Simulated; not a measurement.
A single-point run of the program (plane waves, PAW) on a 6-atom cell of ZnS (R3m) from a materials database, with the lines that name the functional removed. The cell was relaxed beforehand with r2SCAN.

```
CELL_PARAMETERS angstrom
1.90346 1.09897 9.35486
-1.90346 1.09897 9.35486
0.00000 -2.19793 9.35486
ATOMIC_POSITIONS crystal
Zn 0.99998 0.99998 0.99998
Zn 0.22227 0.22227 0.22227
Zn 0.44456 0.44456 0.44456
S 0.08327 0.08327 0.08327
S 0.52784 0.52784 0.52784
S 0.30541 0.30541 0.30541
```

```
Crystal: 6 atoms, lattice volume = 117.413 Å³
Basis set: ecut = 420 eV, 2317 PW (Γ), FFT grids on a1−a3, a2−a3, a3
Bands: 32, of which v1, the nominal top of the filled ones, is band 27 counted from 1 (26 counted from 0)
Symmetry: 6 space group operations
Space group: R3m (ITA 160)
k-points: 13 of 64 (time reversal used)
preconditioner: auto → none  [insulator: Δε(μ)=3.473 eV  ℏωp=25.2 eV]
hybrid outer 1: dexx = +1.479e-2 eV, tail = 3.12e-5 eV
hybrid outer 2: dexx = +6.861e-7 eV, tail = 6.83e-9 eV, Δε = 2.32e-3 eV, ΔF = 4.69e-4 eV/Å
hybrid SCF converged: 2 outer / 12 inner (+3 warm-up)
Free energy (F): -12669.965574 eV
Fermi energy:    5.159974 eV
--- Per-component energies (eV) ---
  E_band       = -60.841402
  E_kinetic    = 715.152882
  E_local      = -6134.054499
  E_nonlocal   = 1937.731186
  E_hartree    = 2576.003647
  E_xc         = -592.107877
  E_vxc        = -353.844816
  E_exx        = -123.521550
  E_paw        = -7282.934425
  E_vpaw       = -1130.791220
  E_ewald      = -3767.261202
  E_core_change = 1.027377
--- Forces (eV/Å), atoms counted from 1 ---
  atom   1  Zn      0.00000      0.00000      0.01405
  atom   2  Zn      0.00000      0.00000      0.00728
  atom   3  Zn      0.00000      0.00000      0.01094
  atom   4  S       0.00000      0.00000    -0.01021
  atom   5  S       0.00000      0.00000    -0.01387
  atom   6  S       0.00000      0.00000    -0.00817
--- Stress (GPa, compression-positive) ---
        1.936536       0.000000       0.000000
        0.000000       1.936536       0.000000
        0.000000       0.000000       1.505107
  P = ⅓ Tr σ = 1.7927 GPa (17.927 kbar)
--- Band table (eV; the first three rows and the last of 13) ---
  k-point 0: bands = […, 4.4334, 4.4410, 4.4410, 5.1211, 5.1600, 5.1600, 8.6446, 9.8188, 9.9784, 12.8428, …]
  k-point 1: bands = […, 2.7398, 2.9993, 3.6701, 3.7680, 4.5744, 4.6852, 10.2343, 10.7799, 10.9890, 12.0329, …]
  k-point 2: bands = […, 2.4419, 2.8967, 3.1146, 3.1260, 3.8021, 4.2304, 9.7194, 10.3370, 10.5098, 11.3562, …]
  k-point 12: bands = […, 4.2220, 4.2220, 4.8972, 4.8972, 4.9097, 4.9097, 9.6594, 9.7807, 9.9261, 12.7687, …]
```

Levels at the listed points, from bands.tsv (eV from the Fermi energy, bands near the gap, counted from 0):
```tsv
# k_distance	band_22	band_23	band_24	band_25	band_26	band_27	band_28	band_29	band_30
# fermi_ev = 5.159974
# [0, 0, 0] at k_distance = 0.000000
# [-0.5, -0.5, -0.5] at k_distance = 0.335825
# [-0.5, -0.1758669768, -0.8241330232] at k_distance = 1.405762
# [-0.1758669768, 0.1758669768, -0.5] at k_distance = 1.635742
# [0, 0, -0.5] at k_distance = 2.216265
# [0, 0.3379334884, -0.3379334884] at k_distance = 2.785285
# [-0.3379334884, 0, -0.6620665116] at k_distance = 3.010708
# [-0.5, 0, -0.5] at k_distance = 3.545677
# levels_relative_to = fermi_ev
0.000	-0.719	-0.719	-0.039	0.000	0.000	3.485	4.659	4.818	7.683
0.336	-0.938	-0.263	-0.263	-0.250	-0.250	4.499	4.621	4.766	7.609
1.406	-3.223	-2.616	-2.330	-1.774	-1.495	5.698	6.009	6.797	6.936
1.636	-3.223	-2.616	-2.330	-1.774	-1.495	5.698	6.009	6.797	6.936
2.216	-2.263	-2.045	-2.034	-1.358	-0.930	4.559	5.177	5.350	6.196
2.785	-3.223	-2.656	-2.229	-1.844	-1.497	5.649	6.249	6.357	7.312
3.011	-3.223	-2.656	-2.229	-1.844	-1.497	5.649	6.249	6.357	7.312
3.546	-2.358	-1.968	-1.337	-1.333	-1.332	4.589	4.881	5.572	6.264
```
In order the rows are Γ, T, H₂, H₀, L, S₀, S₂, F.

**Question.** Which level of theory was used?
A. r2SCAN0
B. r2SCAN
C. DDH-PBE0
D. HSE06

**Answer.** C. DDH-PBE0. The exchange loop and the term E_exx show exact exchange. With DDH-PBE0 the gap is 3.48 eV and direct, at Γ. Among hybrids the size of the gap and of E_exx follows the share and range of exact exchange. The stress of a hybrid is loosely converged here. Within one family of functionals the choice rests on the size of the gap and stress, not on a line of the log.

Run as `dft run input.yaml --threads 4 --pin off --max-ram 5529MiB --backend cpu --events-out ev --progress --plain --runs-dir out`. Wall time 3.5 min on 4 threads of Arm Neoverse V1, with other jobs on the host; peak host memory 2.1 GiB.

(Simulation; spin polarisation is off.)
